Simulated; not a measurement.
CsO2, DFT, PBEsol, PAW with the program's default frozen-core files, scalar-relativistic, run on 1 thread of Arm Neoverse V1 on a shared host.

The geometry is COD entry 1537129, unchecked; take it as a test cell. The listed cell was then made from it by scaling, straining or moving an atom.

Command: `dft run input.yaml --threads 1 --pin off --max-ram 4096MiB --backend cpu --events-out ev --progress --plain --runs-dir out`

```yaml
crystal:
  lattice:
    - [-2.2082462914, 2.2082462914, 3.6253317493]
    - [2.2082462914, -2.2082462914, 3.6253317493]
    - [2.2082462914, 2.2082462914, -3.6253317493]
  atoms:
    - { symbol: Cs, position: [0.0, 0.0, 0.0] }
    - { symbol: O, position: [0.4189, 0.4189, 0.0] }
    - { symbol: O, position: [0.5811, 0.5811, 0.0] }
kpoints:
  mp_grid: { grid: [8, 8, 8] }
scf:
  occupations: { method: fermi_dirac, width: 0.03 }
hamiltonian:
  xc: pbesol
  pseudopotentials: { kind: paw }
output:
  forces: true
  stress: true
  eigenvalues: true
  efg: { contact_densities: true }
  write_density: true
  write_potential: true
  elf: true
  volumetric_format: npy
```

(1) How large is the problem that the program sets up?

(2) About how long does it take, and how much memory does it use?

(3) And the same cell and mesh by crystal-made all-electron datasets, asked for forces, stress, eigenvalues, efg, on the same hardware?

## Answers

(1) 59 irreducible k-points, 1373 plane waves at Γ, 15 bands.

(2) 8.2 s of wall time for 6 SCF iterations, with a peak of 0.41 GiB. Times on shared machines scatter by tens of per cent.

(3) 57 s, peak memory 1.3 GiB.
